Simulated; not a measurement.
A sublattice moved along a line in CdAu

Theory: DFT PBE, scalar-relativistic, plane waves, PAW. Cutoff 420 eV, Γ-centred 14×14×14 k-points, Gaussian smearing of 0.15 eV. Spin–orbit coupling is left out, which can shift energies with elements as heavy as these. No spin polarisation. Energies are free energies at this smearing, counted from the undisturbed cell; pressure is positive in compression.

Zero of the scan (as given, not relaxed at this level; it stands at 4.4 GPa):

```yaml
crystal:
  lattice:
    - [3.34000, 0.00000, 0.00000]
    - [0.00000, 3.34000, 0.00000]
    - [0.00000, 0.00000, 3.34000]
  atoms:
    - { symbol: Cd, position: [0.50000, 0.50000, 0.50000] }
    - { symbol: Au, position: [0.00000, 0.00000, 0.00000] }
```

Every Au atom is moved by x along the Cartesian unit vector (0.000, 0.000, 1.000); the cell and all other atoms stay fixed. The cell is metallic on the mesh throughout.

| x (Å) | ΔE (meV/cell) | force along x on the moved atoms (eV/Å) |
| --- | --- | --- |
| -0.5000 | 486.6 | 1.91 |
| -0.2500 | 123.1 | 0.98 |
| 0.0000 | 0.0 | 0.00 |
| 0.3750 | 275.6 | -1.46 |

Timing: 4 of the runs behind this (PBE single point; inputs of 2 atoms) took 3 to 11 s of wall time each, on one thread (processor not recorded). The program was a development build.
